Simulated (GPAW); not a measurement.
# Sn (I4_1/amd) in GPAW: relaxation of cell and atoms with mBEEF

Aim: the relaxation of cell and atoms of Sn with mBEEF.

All numbers are computed with GPAW 26.7.0; they aren't measurements. Logs are shortened: lines on timing, memory, paths and dates and some standing lists are left out, and cuts for length are marked. The log counts tension as positive stress, the text compression.

## 1. The crystal as given

It takes space group I4_1/amd (No. 141, tetragonal). The conventional cell has a = 5.880 Å, b = 5.880 Å, c = 3.199 Å, α = 90.00°, β = 90.00°, γ = 90.00°. Sn (site symmetry -4m2) has 6 Sn at 3.05 to 3.20 Å as nearest neighbours.

## 2. Relaxation of cell and atoms, mBEEF, target pressure -2 GPa, at which the enthalpy is minimised

File run.py:

```python
from ase.filters import FrechetCellFilter
from ase.io import read, write
from ase.optimize import FIRE
from ase.units import GPa
from gpaw import GPAW, PW

atoms = read('POSCAR')

calc = GPAW(mode=PW(600),
            xc='mBEEF',
            kpts={'size': (7, 7, 7), 'gamma': True},
            occupations={'name': 'fermi-dirac', 'width': 0.05},
            nbands=24,
            convergence={'density': 1e-06, 'energy': 1e-06, 'eigenstates': 1e-10},
            maxiter=150,
            txt='gpaw.txt')
atoms.calc = calc
opt = FIRE(FrechetCellFilter(atoms, scalar_pressure=-2 * GPa), trajectory='relax.traj', logfile='-')
done = opt.run(fmax=0.05, steps=100)
calc.write('gs.gpw')
write('result.traj', atoms)
print('Converged:', done)
print('Cell:', atoms.cell.cellpar().round(4))
print('Volume:', round(atoms.get_volume(), 4))
print(atoms.get_scaled_positions().round(5))
```

File POSCAR:

```
Sn
1.0
   -2.9401404553      2.9401404553      1.5993019889
    2.9401404553     -2.9401404553      1.5993019889
    2.9401404553      2.9401404553     -1.5993019889
Sn
2
Direct
    0.0000000000      0.0000000000      0.0000000000
    0.7500000000      0.2500000000      0.5000000000
```

Potentials or basis: GPAW PAW data sets (gpaw-data 1.2.1), pw.

Command:

```sh
$ OMP_NUM_THREADS=1 python run.py
```

gpaw.txt:

```text
__  _  _
 | _ |_)|_||  |
 |__||  | ||/\| - 26.7.0

Input parameters:
  mode=PW(ecut=600.0),
  convergence={'density': 1e-06, 'energy': 1e-06, 'eigenstates': 1e-10},
  kpts=MonkhorstPack(size=(7, 7, 7), gamma=True),
  maxiter=150,
  nbands=24,
  occupations=Occupations(name='fermi-dirac', width=0.05),
  xc=XC(name='mBEEF')

Diagonalizing LCAO Hamiltonian
Converting LCAO to pw mode

         Sn

       Sn

Atoms  # Å, Bohr magnetons
|   | symbol |        x |        y |        z |    initial magnetic moments |
|---|--------|----------|----------|----------|-----------------------------|
| 0 |     Sn | 0.000000 | 0.000000 | 0.000000 | ( 0.0000,  0.0000,  0.0000) |
| 1 |     Sn | 0.000000 | 2.940140 | 0.799651 | ( 0.0000,  0.0000,  0.0000) |

Unit cell  # Å
| periodic |         x |         y |         z |  lengths |     angles |
|----------|-----------|-----------|-----------|----------|------------|
|      yes | -2.940140 |  2.940140 |  1.599302 | 4.454954 |  97.404686 |
|      yes |  2.940140 | -2.940140 |  1.599302 | 4.454954 |  97.404686 |
|      yes |  2.940140 |  2.940140 | -1.599302 | 4.454954 | 137.923144 |

Number of symmetries: 8
Symmetry operations  # r_c * U_cc + t_c -> r_c
|   | kind |            matrix            |
|---|------|------------------------------|
| 0 |  σ   |  1, 1, 1,  0, 0,-1,  0,-1, 0 |
| 1 |  E   |  1, 0, 0,  0, 1, 0,  0, 0, 1 |
| 2 |  C2  |  0, 1, 0,  1, 0, 0, -1,-1,-1 |
| 3 |  S4  |  0, 0, 1, -1,-1,-1,  0, 1, 0 |
| 4 |  σ   |  0, 0,-1,  1, 1, 1, -1, 0, 0 |
| 5 |  C2  |  0,-1, 0, -1, 0, 0,  0, 0,-1 |
| 6 |  C2  | -1, 0, 0,  0,-1, 0,  1, 1, 1 |
| 7 |  S4  | -1,-1,-1,  0, 0, 1,  1, 0, 0 |
[... 108 lines left out ...]
SCF iterations
|iter     | |      energy | eigst |  dens |
|---------|-|-------------|-------|-------|
|iter:   1| | -297.500991 | +0.04 |       |
|iter:   2| | -285.609241 | -0.28 | -1.57 |
|iter:   3| | -285.640759 | -2.39 | -1.66 |
|iter:   4| | -285.605012 | -2.24 | -1.71 |
|iter:   5| | -285.609095 | -3.32 | -2.20 |
|iter:   6| | -285.606995 | -4.48 | -2.40 |
|iter:   7| | -285.604177 | -4.80 | -2.51 |
|iter:   8| | -285.603426 | -5.56 | -2.66 |
|iter:   9| | -285.602355 | -5.22 | -2.73 |
|iter:  10| | -285.601840 | -5.26 | -2.93 |
|iter:  11| | -285.601728 | -5.67 | -3.28 |
|iter:  12| | -285.601716 | -6.36 | -3.77 |
|iter:  13| | -285.601716c| -8.04 | -5.04 |
|iter:  14| | -285.601716c| -9.35 | -5.46 |
|iter:  15| | -285.601716c|-10.33c| -5.88 |
|iter:  16| | -285.601716c|-10.94c| -6.72c|

Converged in 16 steps
Energy contributions relative to reference atoms: (reference = -336021.386614)

Energy contributions:
  Kinetic:          52.071874
  Coulomb:         -48.443330
  Zero:             -0.177109
  External:          0.000000
  Xc:             -289.048465
  Entropy:          -0.009374
  Spinorbit:         0.000000
  ----------------------------
  Free energy:    -285.606403
  Extrapolated:   -285.601716

dipole moment: (-16.310100, -3.394530, -5.359209)  # |e|*Ang
[... 26 lines left out ...]
No gap
No difference between direct/indirect transitions

Stress tensor  # eV/Ang^3
|         x |        y |         z |
|-----------|----------|-----------|
|  0.008431 | 0.000000 | -0.000000 |
|  0.000000 | 0.008431 |  0.000000 |
| -0.000000 | 0.000000 |  0.006538 |

Forces  # eV/Ang
|        x |       y |       z |
|----------|---------|---------|
|  0.00000 | 0.00000 | 0.00000 |  # Sn   0
| -0.00000 | 0.00000 | 0.00000 |  # Sn   1

Interpolating wave functions to new cell

         Sn

       Sn

Atoms  # Å, Bohr magnetons
|   | symbol |         x |         y |        z |    initial magnetic moments |
|---|--------|-----------|-----------|----------|-----------------------------|
| 0 |     Sn |  0.000000 | -0.000000 | 0.000000 | ( 0.0000,  0.0000,  0.0000) |
| 1 |     Sn | -0.000000 |  2.941788 | 0.800309 | ( 0.0000,  0.0000,  0.0000) |

Unit cell  # Å
| periodic |         x |         y |         z |  lengths |     angles |
|----------|-----------|-----------|-----------|----------|------------|
|      yes | -2.941788 |  2.941788 |  1.600617 | 4.457601 |  97.408082 |
|      yes |  2.941788 | -2.941788 |  1.600617 | 4.457601 |  97.408082 |
|      yes |  2.941788 |  2.941788 | -1.600617 | 4.457601 | 137.913095 |

Number of symmetries: 8
Symmetry operations  # r_c * U_cc + t_c -> r_c
|   | kind |            matrix            |
|---|------|------------------------------|
| 0 |  σ   |  1, 1, 1,  0, 0,-1,  0,-1, 0 |
| 1 |  E   |  1, 0, 0,  0, 1, 0,  0, 0, 1 |
| 2 |  C2  |  0, 1, 0,  1, 0, 0, -1,-1,-1 |
| 3 |  S4  |  0, 0, 1, -1,-1,-1,  0, 1, 0 |
| 4 |  σ   |  0, 0,-1,  1, 1, 1, -1, 0, 0 |
| 5 |  C2  |  0,-1, 0, -1, 0, 0,  0, 0,-1 |
| 6 |  C2  | -1, 0, 0,  0,-1, 0,  1, 1, 1 |
| 7 |  S4  | -1,-1,-1,  0, 0, 1,  1, 0, 0 |
[... 108 lines left out ...]
SCF iterations
|iter     | |      energy | eigst |  dens |
|---------|-|-------------|-------|-------|
|iter:   1| | -302.526648 | -0.41 |       |
|iter:   2| | -285.610032 | -0.50 | -1.87 |
|iter:   3| | -285.602141 | -2.53 | -2.70 |
|iter:   4| | -285.601882 | -3.91 | -2.78 |
|iter:   5| | -285.601253 | -5.27 | -2.80 |
|iter:   6| | -285.600916 | -5.56 | -2.99 |
|iter:   7| | -285.600874 | -5.91 | -3.34 |
|iter:   8| | -285.600873 | -7.19 | -3.76 |
|iter:   9| | -285.600866c| -6.00 | -3.77 |
|iter:  10| | -285.600870c| -6.35 | -3.96 |
|iter:  11| | -285.600869c| -7.70 | -3.99 |
|iter:  12| | -285.600867c| -7.36 | -4.04 |
|iter:  13| | -285.600867c| -7.49 | -4.44 |
|iter:  14| | -285.600867c| -8.21 | -5.14 |
|iter:  15| | -285.600867c| -9.03 | -5.58 |
|iter:  16| | -285.600867c| -9.92 | -6.16c|
|iter:  17| | -285.600867c|-10.15c| -6.51c|

Converged in 17 steps
Energy contributions relative to reference atoms: (reference = -336021.386614)

Energy contributions:
  Kinetic:          51.955142
  Coulomb:         -48.356925
  Zero:             -0.177261
  External:          0.000000
  Xc:             -289.017121
  Entropy:          -0.009404
  Spinorbit:         0.000000
  ----------------------------
  Free energy:    -285.605569
  Extrapolated:   -285.600867

dipole moment: (-16.312490, -3.403072, -5.363585)  # |e|*Ang
[... 7 lines left out ...]
|          6 |       -15.708 |     2.000 |
|          7 |       -15.708 |     2.000 |
|          8 |       -15.633 |     2.000 |
|          9 |       -15.543 |     2.000 |
|         10 |        -4.850 |     2.000 |
|         11 |         2.700 |     2.000 |
[... 8 lines left out ...]
|         20 |        17.311 |     0.000 |
|         21 |        17.914 |     0.000 |
|        ... |               |           |
|         23 |        18.354 |     0.000 |

No gap
No difference between direct/indirect transitions

Stress tensor  # eV/Ang^3
|         x |         y |         z |
|-----------|-----------|-----------|
|  0.008983 |  0.000000 | -0.000000 |
|  0.000000 |  0.008983 | -0.000000 |
| -0.000000 | -0.000000 |  0.007172 |

Forces  # eV/Ang
|       x |       y |        z |
|---------|---------|----------|
| 0.00000 | 0.00000 | -0.00000 |  # Sn   0
| 0.00000 | 0.00000 |  0.00000 |  # Sn   1

Interpolating wave functions to new cell

         Sn

       Sn

Atoms  # Å, Bohr magnetons
|   | symbol |        x |         y |         z |    initial magnetic moments |
|---|--------|----------|-----------|-----------|-----------------------------|
| 0 |     Sn | 0.000000 | -0.000000 | -0.000000 | ( 0.0000,  0.0000,  0.0000) |
| 1 |     Sn | 0.000000 |  2.944861 |  0.801557 | ( 0.0000,  0.0000,  0.0000) |

Unit cell  # Å
| periodic |         x |         y |         z |  lengths |     angles |
|----------|-----------|-----------|-----------|----------|------------|
|      yes | -2.944861 |  2.944861 |  1.603114 | 4.462554 |  97.414767 |
|      yes |  2.944861 | -2.944861 |  1.603114 | 4.462554 |  97.414767 |
|      yes |  2.944861 |  2.944861 | -1.603114 | 4.462554 | 137.893318 |

Number of symmetries: 8
Symmetry operations  # r_c * U_cc + t_c -> r_c
|   | kind |            matrix            |
|---|------|------------------------------|
| 0 |  σ   |  1, 1, 1,  0, 0,-1,  0,-1, 0 |
| 1 |  E   |  1, 0, 0,  0, 1, 0,  0, 0, 1 |
| 2 |  C2  |  0, 1, 0,  1, 0, 0, -1,-1,-1 |
| 3 |  S4  |  0, 0, 1, -1,-1,-1,  0, 1, 0 |
| 4 |  σ   |  0, 0,-1,  1, 1, 1, -1, 0, 0 |
| 5 |  C2  |  0,-1, 0, -1, 0, 0,  0, 0,-1 |
| 6 |  C2  | -1, 0, 0,  0,-1, 0,  1, 1, 1 |
| 7 |  S4  | -1,-1,-1,  0, 0, 1,  1, 0, 0 |
[... 151 lines left out ...]
|          6 |       -15.747 |     2.000 |
|          7 |       -15.747 |     2.000 |
|          8 |       -15.673 |     2.000 |
|          9 |       -15.583 |     2.000 |
|         10 |        -4.862 |     2.000 |
|         11 |         2.654 |     2.000 |
[... 8 lines left out ...]
|         20 |        17.253 |     0.000 |
|         21 |        17.836 |     0.000 |
|        ... |               |           |
|         23 |        18.289 |     0.000 |

No gap
No difference between direct/indirect transitions

Stress tensor  # eV/Ang^3
|        x |         y |         z |
|----------|-----------|-----------|
| 0.010006 |  0.000000 |  0.000000 |
| 0.000000 |  0.010006 | -0.000000 |
| 0.000000 | -0.000000 |  0.008349 |

Forces  # eV/Ang
|        x |       y |        z |
|----------|---------|----------|
| -0.00000 | 0.00000 |  0.00000 |  # Sn   0
|  0.00000 | 0.00000 | -0.00000 |  # Sn   1

Interpolating wave functions to new cell

         Sn

       Sn

Atoms  # Å, Bohr magnetons
|   | symbol |         x |        y |         z |    initial magnetic moments |
|---|--------|-----------|----------|-----------|-----------------------------|
| 0 |     Sn |  0.000000 | 0.000000 | -0.000000 | ( 0.0000,  0.0000,  0.0000) |
| 1 |     Sn | -0.000000 | 2.948934 |  0.803276 | ( 0.0000,  0.0000,  0.0000) |

Unit cell  # Å
| periodic |         x |         y |         z |  lengths |     angles |
|----------|-----------|-----------|-----------|----------|------------|
|      yes | -2.948934 |  2.948934 |  1.606551 | 4.469164 |  97.424638 |
|      yes |  2.948934 | -2.948934 |  1.606551 | 4.469164 |  97.424638 |
|      yes |  2.948934 |  2.948934 | -1.606551 | 4.469164 | 137.864129 |

Number of symmetries: 8
Symmetry operations  # r_c * U_cc + t_c -> r_c
|   | kind |            matrix            |
|---|------|------------------------------|
| 0 |  σ   |  1, 1, 1,  0, 0,-1,  0,-1, 0 |
| 1 |  E   |  1, 0, 0,  0, 1, 0,  0, 0, 1 |
| 2 |  C2  |  0, 1, 0,  1, 0, 0, -1,-1,-1 |
| 3 |  S4  |  0, 0, 1, -1,-1,-1,  0, 1, 0 |
| 4 |  σ   |  0, 0,-1,  1, 1, 1, -1, 0, 0 |
| 5 |  C2  |  0,-1, 0, -1, 0, 0,  0, 0,-1 |
| 6 |  C2  | -1, 0, 0,  0,-1, 0,  1, 1, 1 |
| 7 |  S4  | -1,-1,-1,  0, 0, 1,  1, 0, 0 |
[... 170 lines left out ...]
No gap
No difference between direct/indirect transitions

Stress tensor  # eV/Ang^3
|         x |        y |         z |
|-----------|----------|-----------|
|  0.011348 | 0.000000 | -0.000000 |
|  0.000000 | 0.011348 |  0.000000 |
| -0.000000 | 0.000000 |  0.009895 |

Forces  # eV/Ang
|       x |       y |        z |
|---------|---------|----------|
| 0.00000 | 0.00000 | -0.00000 |  # Sn   0
| 0.00000 | 0.00000 | -0.00000 |  # Sn   1

Interpolating wave functions to new cell

         Sn

       Sn

Atoms  # Å, Bohr magnetons
|   | symbol |         x |        y |         z |    initial magnetic moments |
|---|--------|-----------|----------|-----------|-----------------------------|
| 0 |     Sn |  0.000000 | 0.000000 | -0.000000 | ( 0.0000,  0.0000,  0.0000) |
| 1 |     Sn | -0.000000 | 2.953392 |  0.805315 | ( 0.0000,  0.0000,  0.0000) |

Unit cell  # Å
| periodic |         x |         y |         z |  lengths |     angles |
|----------|-----------|-----------|-----------|----------|------------|
|      yes | -2.953392 |  2.953392 |  1.610630 | 4.476514 |  97.437975 |
|      yes |  2.953392 | -2.953392 |  1.610630 | 4.476514 |  97.437975 |
|      yes |  2.953392 |  2.953392 | -1.610630 | 4.476514 | 137.824720 |

Number of symmetries: 8
Symmetry operations  # r_c * U_cc + t_c -> r_c
|   | kind |            matrix            |
|---|------|------------------------------|
| 0 |  σ   |  1, 1, 1,  0, 0,-1,  0,-1, 0 |
| 1 |  E   |  1, 0, 0,  0, 1, 0,  0, 0, 1 |
| 2 |  C2  |  0, 1, 0,  1, 0, 0, -1,-1,-1 |
| 3 |  S4  |  0, 0, 1, -1,-1,-1,  0, 1, 0 |
| 4 |  σ   |  0, 0,-1,  1, 1, 1, -1, 0, 0 |
| 5 |  C2  |  0,-1, 0, -1, 0, 0,  0, 0,-1 |
| 6 |  C2  | -1, 0, 0,  0,-1, 0,  1, 1, 1 |
| 7 |  S4  | -1,-1,-1,  0, 0, 1,  1, 0, 0 |
[... 170 lines left out ...]
No gap
No difference between direct/indirect transitions

Stress tensor  # eV/Ang^3
|         x |        y |         z |
|-----------|----------|-----------|
|  0.012821 | 0.000000 | -0.000000 |
|  0.000000 | 0.012821 |  0.000000 |
| -0.000000 | 0.000000 |  0.011623 |

Forces  # eV/Ang
|        x |        y |       z |
|----------|----------|---------|
|  0.00000 |  0.00000 | 0.00000 |  # Sn   0
| -0.00000 | -0.00000 | 0.00000 |  # Sn   1

# Writing to gs.gpw (mode='')
```

Wall time 21 min (1 thread of Arm Neoverse V1, shared host); peak memory 0.6 GiB.

Results:

```yaml
Free_energy: -285.5976 eV
Relaxed_volume: 28.10 Å³/atom
Relaxed_cell: a = 4.477 Å, b = 4.477 Å, c = 4.477 Å, α = 97.44°, β = 97.44°, γ = 137.82°
Space_group_after_relaxing_to_0.05_Å: I4_1/amd (No. 141)
Energy_change_on_relaxing_the_enthalpy_is_what_falls: +4.5 meV/atom
Ionic_steps: 5
Pressure_after_relaxing: -2.0 GPa
Band_gap_on_the_k_mesh: none (metal or under the smearing width)
```

Stress tensor (GPa, compression positive):
```
-2.05  0.00  0.00
 0.00 -2.05  0.00
 0.00  0.00 -1.86
```

Step by step:
| step | energy change (eV) | largest force (eV/Å) | pressure (GPa) | volume (Å³) |
| --- | --- | --- | --- | --- |
| 1 | 0.0000 | 0.0000 | -1.25 | 55.30 |
| 2 | 0.0008 | 0.0000 | -1.34 | 55.41 |
| 3 | 0.0026 | 0.0000 | -1.51 | 55.61 |
| 4 | 0.0053 | 0.0000 | -1.74 | 55.88 |
| 5 | 0.0089 | 0.0000 | -1.99 | 56.20 |

Final structure:
```yaml
crystal:
  lattice:
    - [-2.95339, 2.95339, 1.61063]
    - [2.95339, -2.95339, 1.61063]
    - [2.95339, 2.95339, -1.61063]
  atoms:
    - { symbol: Sn, position: [0.00000, 0.00000, 0.00000] }
    - { symbol: Sn, position: [0.75000, 0.25000, 0.50000] }
```

Caveat: the real-space grid changes only in steps as the cell moves; the PAW data sets were made with another functional, which shifts forces and pressure a little.
